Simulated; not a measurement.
The system is GeSe.

```
Se Ge
1.0
     0.00000    2.80845    2.80845
     2.80845    0.00000    2.80845
     2.80845    2.80845    0.00000
Se Ge
1 1
Direct
  0.50000 0.50000 0.50000
  0.00000 0.00000 0.00000
```

Measurements of this composition are mostly on another form, of space group No. 62.

```yaml
Program: an electronic-structure code
Task: relaxation of cell and atoms
Functional: PBE
Potentials_or_basis: all-electron LAPW, scalar-relativistic
Basis_error_allowed: 0.001 eV/atom
k_mesh: 8 × 8 × 8
Occupations: fermi-dirac, width 0.05 eV
Spin: no spin polarisation
```

At the start: volume 22.15 Å³/atom.

Task: Where does the relaxation end?

Result: Over 4 steps the energy falls by 2.5 meV/atom and the volume is 22.72 Å³/atom (+2.6 %); space group Fm-3m (No. 225, to 0.05 Å).

The path:
| step | energy change (eV) | largest force (eV/Å) | volume (Å³) |
| --- | --- | --- | --- |
| 1 | 0.0000 | 0.0000 | 44.30 |
| 2 | -0.0035 | 0.0000 | 46.04 |
| 3 | -0.0051 | 0.0000 | 45.44 |
| 4 | -0.0050 | 0.0000 | 45.44 |

Final structure:
```
CELL_PARAMETERS angstrom
0.00000 2.83224 2.83224
2.83224 0.00000 2.83224
2.83224 2.83224 0.00000
ATOMIC_POSITIONS crystal
Se 0.50000 0.50000 0.50000
Ge 0.00000 0.00000 0.00000
```

Timing: the PBE cell relaxation behind this (2 atoms in its input) needed 23 s (wall time) on one thread of Arm Neoverse V1, with a peak memory of 0.29 GiB. Launch command: `dft run input.yaml --threads 1 --pin off --max-ram 3072MiB --backend cpu --events-out ev --progress --plain --runs-dir out`. The host was shared with other jobs. The program was a development build.
